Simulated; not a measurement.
**Sr$_{2}$TaGaO$_{6}$ single point**

The input, for the program (plane waves, PAW):

```yaml
crystal:
  lattice:
    - [0.0, 5.612151, 0.0]
    - [5.612151, 0.0, 0.0]
    - [2.806075, 2.806075, -3.97347]
  atoms:
    - { symbol: Sr, position: [0.75, 0.25, 0.5] }
    - { symbol: Sr, position: [0.25, 0.75, 0.5] }
    - { symbol: Ga, position: [0.0, 0.0, 0.0] }
    - { symbol: Ta, position: [0.5, 0.5, 0.0] }
    - { symbol: O, position: [0.2499, 0.2499, 0.5002] }
    - { symbol: O, position: [0.7501, 0.7501, 0.4998] }
    - { symbol: O, position: [0.2327, 0.2671, 0.0] }
    - { symbol: O, position: [0.2671, 0.7673, 0.0] }
    - { symbol: O, position: [0.7673, 0.7329, 0.0] }
    - { symbol: O, position: [0.7329, 0.2327, 0.0] }
  symmetry: { tolerance: 0.0003 }
kpoints:
  mp_grid: { grid: [6, 6, 6], shift: [0, 0, 0] }
  band_path:
    path:
      - [0.0, 0.0, 0.0]
      - [0.5, 0.5, 0.5]
      - [0.5, 0.5, 0.75]
      - [0.5, 0.0, 0.5]
      - [0.0, 0.0, 0.0]
      - [0.0, 0.0, 0.5]
      - [0.25063883, 0.0, 0.62531941]
      - [0.74936117, 0.0, 0.37468059]
      - [0.0, 0.0, 0.0]
      - [0.5, 0.5, 0.5]
      - [0.74936117, 0.25063883, 0.5]
    npoints: 6
magnetization:
  spin_polarized: false
scf:
  occupations: { method: fermi_dirac }
  lower_state_search: "off"
  max_iter: 200
hamiltonian:
  pseudopotentials: { kind: paw }
  xc: pbesol
basis:
  ecutwfc: 420
  fft_grid_basis: typed
output:
  forces: true
  stress: true
  eigenvalues: true
  bader: true
  populations: true
  elf: true
  write_potential: true
  volumetric_format: npy
  dos:
    e_range: [-12, 8]
    de: 0.05
    projected: { site_lists: { Ga: [Ga], O: [O], Sr: [Sr], Ta: [Ta] } }
checkpoint:
  read: saved_state
```

The run starts from an earlier solution of this cell. 

Parts of the output:

```
Pseudopotentials: kind: paw
Pseudopotential: Sr, paw, valence charge 10, recommended cutoff 420 eV (normal), Sr.paw
Pseudopotential: Ga, paw, valence charge 13, recommended cutoff 420 eV (normal), Ga.paw
Pseudopotential: Ta, paw, valence charge 13, recommended cutoff 420 eV (normal), Ta.paw
Pseudopotential: O, paw, valence charge 6, recommended cutoff 420 eV (normal), O.paw
Functional definition: PBEsol
  exchange = pbesol_x
  correlation = pbesol_c
Crystal: 10 atoms, lattice volume = 125.149 Å³
Basis set: ecut = 420 eV, 2429 PW (Γ), exchange–correlation on 80×80×80 points (8 copies of the dense FFT grid, shifted against one another)
Bands: 51, of which v1, the nominal top of the filled ones, is band 41 counted from 1 (40 counted from 0)
Symmetry: 8 space group operations
Space group: I4/m (ITA 87), of the structure as read, at distance tolerance 1.5e-3 Å
k-points: 36 of 216
Initial density: read from a saved state, or passed on in memory by an earlier SCF of this step, an earlier step, the calling program or the single point that the run made first
Functional: x = pbesol(κ = 0.804, μ = 0.1235), c = pbesol(β = 0.046)
SCF iter   1: F=—  Δρ=6.99e-4  dr2=4.39e-4
SCF iter   2: F=—  Δρ=3.20e-4  dr2=4.38e-5
SCF iter   3: F=—  Δρ=1.62e-4  dr2=1.40e-5
SCF iter   4: F=—  Δρ=7.26e-5  dr2=3.22e-6
SCF iter   5: F=—  Δρ=1.53e-5  dr2=2.19e-7
SCF iter   6: F=-23912.3637 eV  Δρ=3.19e-6  dr2=1.13e-8
Free energy (F): -23912.3637 eV
Harris-Foulkes:  -23912.3637 eV  (|F-HF|=1.30e-9)
Internal energy: -23912.3637 eV  (E = F + TS)
E sigma→0 (E₀):  -23912.3637 eV
Fermi energy:    11.6114 eV
--- Forces (eV/Å), atoms counted from 1 ---
  atom   1  Sr     0.0000     0.0000     0.0000
  atom   2  Sr     0.0000     0.0000     0.0000
  atom   3  Ga     0.0000     0.0000     0.0000
  atom   4  Ta     0.0000     0.0000     0.0000
  atom   5  O      0.0000     0.0000     0.1729
  atom   6  O      0.0000     0.0000    -0.1729
  atom   7  O      0.1735     0.0918     0.0000
  atom   8  O     -0.0918     0.1735     0.0000
  atom   9  O     -0.1735    -0.0918     0.0000
  atom  10  O      0.0918    -0.1735     0.0000
--- Stress (GPa, compression-positive) ---
       -4.5845       0.0000       0.0000
        0.0000      -4.5845       0.0000
        0.0000       0.0000      -4.3599
  P = ⅓ Tr σ = -4.5096 GPa (-45.096 kbar)
--- Löwdin populations: 10 sites ---
  site symbol       q [e]
     0     Sr      8.2131
     1     Sr      8.2131
     2     Ga     12.3001
     3     Ta     11.5631
     4      O      6.8363
     5      O      6.8363
     6      O      6.8389
     7      O      6.8389
     8      O      6.8389
     9      O      6.8389
  spilling = 0.0083 (of n_electrons = 82.0000)
```

Absolute energies hang on the potentials; compare differences alone.

Origin: a database entry at a rescaled volume.

Cost: the run behind this (10 atoms in its input) needed 2.7 min (wall time) on one thread (processor not recorded). The program was a development build.
